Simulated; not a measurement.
Debugging a convergence test of the plane-wave cutoff of InBi, space group F-43m (unnamed code through its Python package).

`run_ecut.py`:
```python
import dft as az
from tabulate import tabulate

XC = "r2SCAN"
K_LENGTH = 29
FILLING = "gaussian"
WIDTH_EV = 2.0
MAX_ITERATIONS = 65

structure = (
    az.Lattice.from_parameters(4.785046, 4.785046, 4.785046, alpha=60.0, beta=60.0, gamma=60.0)
    .atom("In", (0.0, 0.0, 0.0))
    .atom("Bi", (0.25, 0.25, 0.25))
)

setup = (
    structure.calculation()
    .pseudopotentials("paw", paw={"folder": "soft_1"})
    .functional(XC)
    .kpoints(length=K_LENGTH)
    .occupations(FILLING, width=WIDTH_EV)
    .scf(max_iterations=MAX_ITERATIONS)
    .forces()
    .stress()
)

rows = []
for value in [250, 300, 350, 400]:
    report = setup.basis(value).run(threads=1).report
    rows.append((value, report["free_energy_ev"] / len(report["lattice"]["sites"]), report["n_iterations"], sum(report["stress_gpa"][i][i] for i in range(3)) / 3, max(abs(f) for row in report["forces_ev_ang"] for f in row), report["n_pw"]))

print(tabulate(rows, headers=["cutoff (eV)", "F/atom (eV)", "iterations", "P (GPa)", "max component (eV/A)", "plane waves"], floatfmt=".4f", tablefmt="simple"))

for row in rows[:-1]:
    shift = 1000 * (row[1] - rows[-1][1])
    print(f"{row[0]}: {shift:+.2f} meV/atom" + ("  (within 5 meV)" if abs(shift) < 5 else ""))
```

```console
$ python run_ecut.py
DeckWarning: basis.ecutwfc = 250 eV is below the records' recommended 500 eV, and the density's cutoff is lower with it unless basis.ecutrho_ratio is high enough to keep the records' density cutoff: compare with a run at a higher cutoff
DeckWarning: basis.ecutwfc = 300 eV is below the records' recommended 500 eV, and the density's cutoff is lower with it unless basis.ecutrho_ratio is high enough to keep the records' density cutoff: compare with a run at a higher cutoff
DeckWarning: basis.ecutwfc = 350 eV is below the records' recommended 500 eV, and the density's cutoff is lower with it unless basis.ecutrho_ratio is high enough to keep the records' density cutoff: compare with a run at a higher cutoff
DeckWarning: basis.ecutwfc = 400 eV is below the records' recommended 500 eV, and the density's cutoff is lower with it unless basis.ecutrho_ratio is high enough to keep the records' density cutoff: compare with a run at a higher cutoff
  cutoff (eV)    F/atom (eV)    iterations    P (GPa)    max component (eV/A)    plane waves
-------------  -------------  ------------  ---------  ----------------------  -------------
          250     -9012.4173             8     3.2139                  0.0000            725
          300     -9012.9621             8     2.5102                  0.0000            941
          350     -9013.0014             8     2.4982                  0.0000           1139
          400     -9013.0026             8     2.4976                  0.0000           1411
250: +585.37 meV/atom
300: +40.48 meV/atom
350: +1.18 meV/atom  (within 5 meV)
```
(Warnings from the package without file and line.)

No error stopped it. What is wrong with the input all the same?

The fault: the smearing width is far too large. Mended:

```diff
--- before
+++ after
@@ -6,3 +6,3 @@
 FILLING = "gaussian"
-WIDTH_EV = 2.0
+WIDTH_EV = 0.05
 MAX_ITERATIONS = 65
```

After the fix:

Output of `python run_ecut.py`:
```text
DeckWarning: basis.ecutwfc = 250 eV is below the records' recommended 500 eV, and the density's cutoff is lower with it unless basis.ecutrho_ratio is high enough to keep the records' density cutoff: compare with a run at a higher cutoff
DeckWarning: basis.ecutwfc = 300 eV is below the records' recommended 500 eV, and the density's cutoff is lower with it unless basis.ecutrho_ratio is high enough to keep the records' density cutoff: compare with a run at a higher cutoff
DeckWarning: basis.ecutwfc = 350 eV is below the records' recommended 500 eV, and the density's cutoff is lower with it unless basis.ecutrho_ratio is high enough to keep the records' density cutoff: compare with a run at a higher cutoff
DeckWarning: basis.ecutwfc = 400 eV is below the records' recommended 500 eV, and the density's cutoff is lower with it unless basis.ecutrho_ratio is high enough to keep the records' density cutoff: compare with a run at a higher cutoff
  cutoff (eV)    F/atom (eV)    iterations    P (GPa)    max component (eV/A)    plane waves
-------------  -------------  ------------  ---------  ----------------------  -------------
          250     -9012.0909             7     0.6604                  0.0000            725
          300     -9012.6425             6    -0.1208                  0.0000            941
          350     -9012.6821             7    -0.1221                  0.0000           1139
          400     -9012.6832             7    -0.1231                  0.0000           1411
250: +592.38 meV/atom
300: +40.76 meV/atom
350: +1.15 meV/atom  (within 5 meV)
```
(Warnings from the package without file and line.)

What to keep in mind:
- Forces vanish by symmetry here and test nothing.
- Pressure is positive in compression.
- Spin-orbit coupling, which matters for elements this heavy, is left out.
- This cell is a computed structure, which may not be the phase found in nature.
- Shifts are counted from the last row, which is itself no proven limit.
- Run time: 15 s on 1 thread of Intel(R) Xeon(R) Processor @ 2.30GHz (shared host), peak memory 0.65 GiB.
